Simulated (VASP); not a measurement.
# VASP 6.6.1 run: Cu₃N

INCAR

```
GGA = PE
LWAVE = .FALSE.
SIGMA = 0.02
LASPH = .TRUE.
EDIFF = 1E-7
ISMEAR = -1
LDAUTYPE = 2
MAXMIX = 40
NSW = 0
LMAXMIX = 4
ISIF = 2
IBRION = -1
LCHARG = .FALSE.
LDAUL = 2 -1
LDAUU = 4.0 0
LREAL = .FALSE.
LDAU = .TRUE.
PREC = Accurate
NELM = 73
ENCUT = 520
NBANDS = 27
LDAUJ = 0 0
```

KPOINTS

```
KPOINTS created by Atomic Simulation Environment
0
Gamma
6 6 6
0 0 0
```

POSCAR

```
Cu N
 1.0000000000000000
     3.7893700816842903    0.0000000000000000   -0.0000000000000000
    -0.0000000000000000    3.7893700816842903    0.0000000000000000
     0.0000000000000000    0.0000000000000000    3.7893700816842903
 Cu  N
   3   1
Cartesian
  1.8946850408421452 -0.0000000000000000 -0.0000000000000000
  0.0000000000000000  1.8946850408421452 -0.0000000000000000
  0.0000000000000000  0.0000000000000000  1.8946850408421452
 -0.0000000000000000  0.0000000000000000 -0.0000000000000000
```

The recommended PBE PAW datasets give the neutral cell 38 valence electrons.

Command

```
mpirun -np 1 vasp_std
```

**Question.** How does this run end, and what does it give?

**Answer.** It converged. Results: gap between bands v and c on the k mesh 0.55 eV; least direct gap on the k mesh 1.18 eV; pressure 2.7 GPa. Band v is the last that the valence electrons fill when counted band by band, and c is the next.

OSZICAR

```
N       E                     dE             d eps       ncg     rms          rms(c)
DAV:   1     0.307859369969E+03    0.30786E+03   -0.17713E+04  1096   0.230E+03
DAV:   2     0.222891610071E+02   -0.28557E+03   -0.27232E+03  1089   0.377E+02
DAV:   3    -0.157360232816E+02   -0.38025E+02   -0.36644E+02  1288   0.166E+02
DAV:   4    -0.176023631061E+02   -0.18663E+01   -0.18514E+01  1402   0.400E+01
DAV:   5    -0.176353678922E+02   -0.33005E-01   -0.33000E-01  1260   0.471E+00    0.113E+01
DAV:   6    -0.151787415383E+02    0.24566E+01   -0.16201E+01  1484   0.883E+01    0.531E+00
DAV:   7    -0.146295319919E+02    0.54921E+00   -0.39761E+00  1457   0.451E+01    0.260E+00
DAV:   8    -0.146169615839E+02    0.12570E-01   -0.22358E-01  1361   0.449E+00    0.155E+00
DAV:   9    -0.145981299196E+02    0.18832E-01   -0.31109E-02  1697   0.320E+00    0.196E-01
DAV:  10    -0.145982803745E+02   -0.15045E-03   -0.33261E-03  1288   0.636E-01    0.830E-02
DAV:  11    -0.145983930699E+02   -0.11270E-03   -0.53640E-04  1581   0.290E-01    0.468E-02
DAV:  12    -0.145983559827E+02    0.37087E-04   -0.12332E-04  1712   0.151E-01    0.559E-03
DAV:  13    -0.145983585117E+02   -0.25290E-05   -0.19842E-05  1315   0.363E-02    0.717E-03
DAV:  14    -0.145983588717E+02   -0.35997E-06   -0.98772E-07  1266   0.151E-02    0.201E-03
DAV:  15    -0.145983587890E+02    0.82669E-07   -0.45335E-07  1143   0.109E-02
   1 F= -.14598359E+02 E0= -.14598359E+02  d E =-.189216E-07
```

On sound settings PBE gives a gap of 0.14 eV on its mesh and a pressure of 4.5 GPa for the intended cell.

Cost: the VASP run behind this (4 atoms in its input) needed 24 s on one MPI rank of Intel Xeon Platinum 8488C. The host was shared, so the time is rough.
